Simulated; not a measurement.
A plane-wave DFT run (scalar-relativistic PAW potentials unless the input names others): input and command.

```yaml
crystal:
  lattice:
    - [0.02082245, 2.227, 2.227]
    - [2.227, 0.02082245, 2.227]
    - [2.24782245, 2.24782245, 0.0]
  atoms:
    - { symbol: Ta, position: [0.0, 0.0, 0.0] }
    - { symbol: C, position: [0.5, 0.5, 0.5] }
basis:
  ecutwfc: 420
kpoints:
  mp_grid: { grid: [18, 18, 18] }
hamiltonian:
  xc: pbesol
scf:
  occupations: { method: tetrahedron }
  mixing: { preconditioner: kerker_dos }
output:
  forces: true
  eigenvalues: true
  stress: true
```

```bash
dft run input.yaml --threads 1 --pin off --max-ram 2560MiB --backend cpu --events-out ev --progress --plain --runs-dir out
```

Abridged log:
```
Warning: output.forces, output.stress, relax.cell or npt_langevin: where a Kohn–Sham band that disperses or a degenerate level is filled in part under the method tetrahedron, the forces or the stress that this run publishes need not agree with its energy (scf.occupations.method in the input reference, under Limitations); prefer a smearing scheme for the forces or the stress
Pseudopotentials: kind: paw
Pseudopotential: Ta, paw, valence charge 13, recommended cutoff 420 eV (normal)
Pseudopotential: C, paw, valence charge 4, recommended cutoff 420 eV (normal)
Functional definition: PBEsol
Crystal: 2 atoms, lattice volume = 22.088 Å³
Basis set: ecut = 420 eV, 419 PW (Γ), exchange–correlation on 48×48×48 points (8 copies of the dense FFT grid, shifted against one another)
Bands: 13, of which v1, the nominal top of the filled ones, is band 9 counted from 1 (8 counted from 0)
Symmetry: 8 space group operations
Space group: Immm (ITA 71), of the structure as read, at distance tolerance 2.8e-5 Å
k-points: 865 of 5832
Initial density: superposition of atomic densities (neutral atoms: chi_scale 0, normalization atom), corrected by the library's trained network
Initial wavefunctions: pseudopotential atomic-orbital guess
Functional: x = pbesol(κ = 0.804, μ = 0.12345679), c = pbesol(β = 0.046)
SCF iter   1: F=—  HF=-10054.542209 eV  |F-HF|=—  |Δ(HF+E_count)|=         —  Δρ=8.76e-3  dr2=2.04e-2  ethr=1.77e-3  ⟨swp⟩=6.1  Hψ=59634  notcnv=0
SCF iter   2: F=—  HF=-10054.537535 eV  |F-HF|=—  |Δ(HF+E_count)|=   4.67e-3  Δρ=2.25e-3  dr2=1.02e-3  ethr=1.20e-4  ⟨swp⟩=2.0  Hψ=20859  notcnv=0  defer=194
SCF iter   3: F=—  HF=-10054.537401 eV  |F-HF|=—  |Δ(HF+E_count)|=   1.34e-4  Δρ=7.16e-4  dr2=4.49e-5  ethr=6.00e-6  ⟨swp⟩=2.0  Hψ=17971  notcnv=0  defer=201
SCF iter   4: F=—  HF=-10054.537422 eV  |F-HF|=—  |Δ(HF+E_count)|=   2.04e-5  Δρ=7.56e-5  dr2=5.46e-7  ethr=2.64e-7  ⟨swp⟩=2.3  Hψ=19408  notcnv=0  defer=201
SCF iter   5: F=-10054.537422 eV  HF=-10054.537422 eV  |F-HF|=4.86e-8  |Δ(HF+E_count)|=   5.24e-7  Δρ=1.63e-5  dr2=6.66e-8  ethr=5.88e-10  ⟨swp⟩=5.4  Hψ=40272  notcnv=0
SCF 1 converged in 5 iterations: F = -10054.537422 eV  dr2 = 6.66e-8
SCF converged after 5 iterations
Stability not checked: this state was not tested for a lower state beside it, because cold or Methfessel-Paxton smearing, or corrected tetrahedra, fill the levels in a way that the test cannot read (fill_not_monotonic; see scf.lower_state_search)
Free energy (F): -10054.537422 eV
Harris-Foulkes:  -10054.537422 eV  (|F-HF|=4.86e-8)
Internal energy: -10054.537418 eV  (E = F + TS)
E sigma→0 (E₀):  -10054.537422 eV
Entropy (-TS):   -0.000004 eV (-0.002 meV/atom)
Fermi energy:    19.895976 eV
--- Forces (eV/Å), atoms counted from 1 ---
  atom   1  Ta     0.00000000     0.00000000     0.00000000
  atom   2  C      0.00000000     0.00000000     0.00000000
--- Stress (GPa, compression-positive) ---
       -3.176314      -3.384816       0.000000
       -3.384816      -3.176314       0.000000
        0.000000       0.000000      -3.291659
  P = ⅓ Tr σ = -3.2148 GPa (-32.148 kbar)
```

Apart from outputs and empty bands, the input differs from a reference run on usual settings in scf.occupations.width: 0.15 → not typed; scf.occupations.method: "gaussian" → "tetrahedron"; scf.mixing.preconditioner: not typed → "kerker_dos". The reference, at the same geometry (not necessarily relaxed), gave pressure -3.14 GPa, largest force 0.000 eV/Å, no gap on the mesh. This run converged in 5 SCF iterations (reference: 6) with an energy at zero smearing 1.76 meV/atom below the reference's, pressure -3.21 GPa, largest force 0.000 eV/Å, no gap on the mesh.

Time: 28 s on 1 thread of AMD EPYC (Zen 3) (shared host), peak memory 0.52 GiB.